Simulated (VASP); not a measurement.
BiClO:

```xyz
6
Lattice="3.8855 0.0000 0.0000 0.0000 3.8855 0.0000 0.0000 0.0000 7.3489" Properties=species:S:1:pos:R:3 pbc="T T T"
Bi    0.0000    1.9428    4.9308
Bi    1.9428    0.0000    2.4181
Cl    1.9428    0.0000    6.2671
Cl    0.0000    1.9428    1.0818
O     1.9428    1.9428    3.6745
O     0.0000    0.0000    3.6745
```

- Program: VASP 6.6.1
- Task: single point
- Functional: PBEsol
- Potentials or basis: VASP PAW PBE potentials, release 64 (Bi_d, Cl, O)
- Cutoff: 520 eV
- k mesh: 7 × 7 × 4
- Occupations: fermi-dirac, width 0.05 eV
- Spin: no spin polarisation

On this cell: pressure -0.1 GPa; largest force 0.149 eV/Å; band gap on the k mesh 2.52 eV, indirect (least direct gap 2.91 eV).

The same run follows on a disturbed copy (atoms moved at random, drawn with an rms of 0.05 Å):

```
Bi Cl O
1.0
     3.88551    0.00000    0.00000
     0.00000    3.88551    0.00000
     0.00000    0.00000    7.34890
Bi Cl O
2 2 2
Direct
  0.01227 0.47917 0.67222
  0.49460 0.99005 0.32972
  0.50453 0.99836 0.85324
  0.99199 0.49449 0.15148
  0.48829 0.50309 0.50123
  0.99389 0.97166 0.49889
```

Q: What changes?

A: The energy moves by +10.4 meV/atom; pressure 0.2 GPa; largest force 0.762 eV/Å; band gap on the k mesh 2.45 eV, indirect (least direct gap 2.86 eV).

Forces in eV/Å, atoms in the order of the input:
```
Bi  -0.309  0.052  0.071
Bi   0.009  0.007 -0.154
Cl  -0.123 -0.109 -0.042
Cl   0.027  0.008 -0.040
O    0.384 -0.658 -0.005
O    0.012  0.699  0.169
```

Stress tensor (GPa, compression positive):
```
 0.40 -0.07 -0.90
-0.07 -0.15 -0.27
-0.90 -0.27  0.31
```

Caveats: the PAW data sets were made with another functional, which shifts forces and pressure a little; spin-orbit coupling is left out, which as a rule narrows the gap of such compounds by several tenths of an eV; an odd mesh through Γ misses points on the zone boundary, where band edges often lie.

Cost: of two timed runs behind this (PBEsol single point; inputs of 6 atoms), the shorter needed 61 s of wall time and the longer 3.4 min, on 2 MPI ranks of Intel Xeon Platinum 8488C (Sapphire Rapids). Launch command: `mpirun -np 2 vasp_std > vasp.out`. The hosts were shared with other jobs, which can slow a run.
